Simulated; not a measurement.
Crystal: CsMg3.

```
Cs Mg
1.0
     3.75260    0.00000    0.00000
     0.00000    4.90076    0.00000
     0.00000    0.00000    8.43452
Cs Mg
1 3
Direct
  0.50000 0.00000 0.13759
  0.50000 0.50000 0.74904
  0.00000 0.50000 0.44918
  0.00000 0.00000 0.66419
```

The cell comes from a database or a generator and needn't be the stable form of this composition.

* Program: an electronic-structure code
* Task: relaxation of cell and atoms
* Functional: RPBE
* Potentials or basis: built-in PAW
* Cutoff: 420 eV (not typed: the program's choice for these potentials)
* k mesh: 5 × 5 × 3
* Occupations: fermi-dirac, width 0.05 eV
* Spin: no spin polarisation

At the start: volume 38.78 Å³/atom.

**Question.** How do energy, volume and symmetry change on relaxing?

**Answer.** It ends after 10 steps and the volume is 40.56 Å³/atom (+4.6 %); space group Pmm2 (No. 25, to 0.05 Å).

Step by step:
```
step  energy change (eV)  largest force (eV/Å)  volume (Å³)
   1              0.0000                0.0863       155.12
   2             -0.0297                0.0347       157.88
   3             -0.0411                0.0029       161.21
   4             -0.0415                0.0052       161.99
   5             -0.0418                0.0086       162.81
   6             -0.0419                0.0044       163.04
   7             -0.0422                0.0070       163.05
   8             -0.0423                0.0014       162.43
   9             -0.0425                0.0047       162.23
  10             -0.0426                0.0047       162.23
```

Final structure:
```
CELL_PARAMETERS angstrom
3.72228 0.00000 0.00000
0.00000 5.16522 0.00000
0.00000 0.00000 8.43778
ATOMIC_POSITIONS crystal
Cs 0.50000 0.00000 0.13784
Mg 0.50000 0.50000 0.74634
Mg 0.00000 0.50000 0.45235
Mg 0.00000 0.00000 0.66347
```

Caveat: the plane-wave basis is chosen anew once the cell has moved, so the energies of steps on either side of that aren't comparable; the PAW data sets come from PBE, with cores solved anew for the run's functional, which leaves a small shift of forces and pressure.

Time and hardware: the RPBE cell relaxation behind this (4 atoms in its input) took 40 s of wall time on 2 threads of Arm Neoverse V1, with a peak memory of 0.4 GiB. Launch command: `dft run input.yaml --threads 2 --pin off --max-ram 5632MiB --backend cpu --events-out ev --progress --plain --runs-dir out`. The host was shared with other jobs. The program was a development build.
